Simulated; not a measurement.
Na₂SO₄: field gradients at two levels of theory

Cell: an entry of the Crystallography Open Database (COD), ions relaxed with PBE at fixed cell.

Space group Fddd:1 (No. 70); a = 5.8500, b = 9.7500, c = 12.2900 Å.

| site | Wyckoff | site symmetry | x | y | z |
| --- | --- | --- | --- | --- | --- |
| Na | 16f | .2. | 0.5000 | 0.6842 | 0.5000 |
| S | 8a | 222 | 0.0000 | 0.0000 | 0.0000 |
| O | 32h | 1 | 0.8524 | 0.9094 | 0.9313 |

One atom of each set is listed; the run and its k-mesh use a cell of 14 atoms with edges of 7.84, 6.81, 5.69 Å.

First run. Method: Kohn–Sham DFT, PBE, plane waves and PAW, scalar-relativistic, 420 eV cutoff, Γ-centred 5×5×5 k-points, Fermi–Dirac smearing 0.02 eV.

| site | V_zz (10²¹ V/m²) | η |
| --- | --- | --- |
| Na | -1.14 | 0.61 |
| S | 0.30 | 0.63 |
| O | 13.58 | 0.10 |

Second run. The same atoms and settings, except that the functional is r2SCAN and the cutoff is 500 eV.

**Question.** Given the first result, estimate the second.

**Answer.** 

```csv
site,V_zz,η,change of V_zz
Na,-1.19,0.64,-0.05
S,0.33,0.40,+0.03
O,14.04,0.10,+0.46
```

The largest change of V_zz is on O, from 13.58 to 14.04. In per cent, |V_zz| changes by +4 on Na, +3 on O (all sites that start above 0.5). Where |V_zz| stays above 0.1, η moves most on S, from 0.63 to 0.40.

For the second run: The largest force is 0.7 eV/Å, so the atoms aren't at the calculated equilibrium and relaxing them would move these values.

Time and hardware: of two timed runs behind this (inputs of 14 atoms), the shorter took 44 s of wall time and the longer 49 s, on one thread of Arm Neoverse V2. Launch command: `dft run input.yaml --threads 1 --pin off --max-ram 2560MiB --backend cpu --events-out ev --progress --plain --runs-dir out`. The hosts were shared, so the times are rough. The program was a development build.
